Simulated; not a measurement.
**AgO: the band gap up the ladder of functionals**

One table from this session's results is given with a row withheld; the runs are named, their logs left out.

The runs shown are made with an electronic-structure code. PAW datasets, plane waves. (Simulation; spin polarisation is off.)

### The structure to begin with

The cell was relaxed beforehand with r2SCAN.

The symmetry is P2_1/c (No. 14, monoclinic); a = 5.786 Å, b = 3.535 Å, c = 5.531 Å, β = 106.9° in the conventional setting, 13.53 Å³ an atom. Around Ag lie 2 O at 2.13 Å; around Ag lie 4 O at 2.03 Å; around O lie 3 Ag at 2.03–2.13 Å.

Coordinates:

```cif
data_structure
_symmetry_space_group_name_H-M 'P2_1/c'
_symmetry_Int_Tables_number 14
_cell_length_a 5.7857
_cell_length_b 3.5351
_cell_length_c 5.5312
_cell_angle_alpha 90.000
_cell_angle_beta 106.926
_cell_angle_gamma 90.000
_cell_volume 108.23
loop_
_atom_site_label
_atom_site_type_symbol
_atom_site_symmetry_multiplicity
_atom_site_Wyckoff_symbol
_atom_site_fract_x
_atom_site_fract_y
_atom_site_fract_z
_atom_site_occupancy
Ag1 Ag 2 a 0.00000 0.50000 0.50000 1
Ag2 Ag 2 d 0.50000 0.50000 0.00000 1
O1 O 4 e 0.70718 0.16900 0.27968 1
```

The first run:

input.yaml reads:

```yaml
crystal:
  lattice:
    - [5.7857233367, 0.0, 0.017394188]
    - [0.0, 3.5351070142, 0.0]
    - [-1.6262812933, 0.0, 5.2867481673]
  atoms:
    - { symbol: Ag, position: [0.0, 0.5, 0.5] }
    - { symbol: Ag, position: [0.0, 0.0, 0.0] }
    - { symbol: Ag, position: [0.5, 0.5, 0.0] }
    - { symbol: Ag, position: [0.5, 0.0, 0.5] }
    - { symbol: O, position: [0.7071846442, 0.1690039473, 0.2796838165] }
    - { symbol: O, position: [0.2928153558, 0.6690039473, 0.2203161835] }
    - { symbol: O, position: [0.2928153558, 0.8309960527, 0.7203161835] }
    - { symbol: O, position: [0.7071846442, 0.3309960527, 0.7796838165] }
kpoints:
  mp_grid: { grid: [6, 8, 6] }
  band_path:
    path:
      - [0.0, 0.0, 0.0]
      - [-8.049528073906e-35, 0.5, -4.030658343681e-18]
      - [2.198621758467e-19, 0.5, 0.5]
      - [2.198621758467e-19, -7.344573999173e-35, 0.5]
      - [0.0, 0.0, 0.0]
      - [-0.5, -2.915871084632e-19, 0.5]
      - [-0.5, 0.5, 0.5]
      - [-8.049528073906e-35, 0.5, -4.030658343681e-18]
      - [-0.5, 0.5, 2.461553378553e-17]
      - [-0.5, -2.915871084632e-19, 2.461553378553e-17]
      - [0.0, 0.0, 0.0]
    npoints: 10
hamiltonian:
  xc: pbe
scf:
  occupations: { method: fermi_dirac, width: 0.02 }
  n_extra_bands: 6
output:
  forces: true
  stress: true
  eigenvalues: true
```

Launch:

```
dft run input.yaml --threads 2 --pin off --max-ram 29491MiB --backend cpu --events-out ev --progress --plain --runs-dir out
```

Steps of the session up to this table: PBE bands along the symmetry lines; r2SCAN at the same geometry; HSE06; Single point with PBE+SOC; PBE0; LDA at the same geometry.

One table of the session follows, with a row left open; its other results are not shown here.

```
  level  gap (eV)
    PBE      0.11
 r2SCAN      0.18
  HSE06      0.88
PBE+SOC      0.06
   PBE0         ?
    LDA      0.03
```

Estimate the missing values for PBE0.

As computed: gap (eV): 1.54. In the column «gap (eV)» it is the highest.

Meshes: PBE 6×8×6, r2SCAN 6×8×6, HSE06 4×4×4, PBE+SOC 6×8×6, PBE0 4×4×4, LDA 6×8×6

The gap runs from 0.03 eV (LDA) to 1.54 eV (PBE0). PBE reaches 12 % of the HSE06 value, and r2SCAN 20 %. PBE0 lies 0.66 eV above HSE06, which differs from it by screening the long-range exchange.

Limits of these values: Warnings in the runs' records: stress scf threshold loose, stress exchange threshold loose.

Run times: 6 timed runs behind this (inputs of 8 atoms) took 12 s to 2.9 min of wall time each (median 25 s), on 2 threads of AMD EPYC 7R13 (Zen 3), plus one NVIDIA H100 GPU for 3 of the runs. For example: LDA single point, 13 s on 2 threads; PBE band structure, 16 s on 2 threads; r2SCAN single point, 35 s on 2 threads; PBE0 single point, 56 s on one NVIDIA H100 GPU, with 2 threads; HSE06 single point, 2.9 min on one NVIDIA H100 GPU, with 2 threads. The times give a sense of scale, and aren't a controlled comparison. The hosts were shared, so the times are rough. The program was a development build.
